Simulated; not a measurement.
**YN: the effect of functional**

The system is YN.

```
Y N
1.0
     0.00000    2.68284    2.68284
     2.68284    0.00000    2.68284
     2.68284    2.68284    0.00000
Y N
1 1
Cartesian
  0.0000 0.0000 0.0000
  1.3414 1.3414 1.3414
```

The cell comes from a database or a generator and needn't be the stable form of this composition.

The cell isn't the ideal one: volume scaled by 1.04.

Alike in all runs:

- Program: an electronic-structure code
- Task: single point
- Potentials or basis: all-electron LAPW, scalar-relativistic
- Basis error allowed: 0.001 eV/atom
- k mesh: 9 × 9 × 9
- Occupations: fermi-dirac, width 0.05 eV
- Spin: no spin polarisation

```csv
functional,cutoff,gap on the mesh (eV),pressure (GPa)
LDA,266 eV (chosen from the basis error),1.92,-10.6
PBEsol,267 eV (chosen from the basis error),1.90,-8.1
r2SCAN,267 eV (chosen from the basis error),?,?
```

Q: What does the run with functional r2SCAN give?

A: gap on the mesh 2.43 eV; pressure -5.9 GPa.

Caveats: an odd mesh through Γ misses points on the zone boundary, where band edges often lie.

Runs at the PBE level aren't shown here.

Wall times with 2 atoms in the input: PBEsol single point, 15 s; LDA single point, 16 s; r2SCAN single point, 17 s. They ran on one thread of Arm Neoverse V1. This isn't a like-for-like benchmark. The hosts were shared with other jobs. The program was a development build.
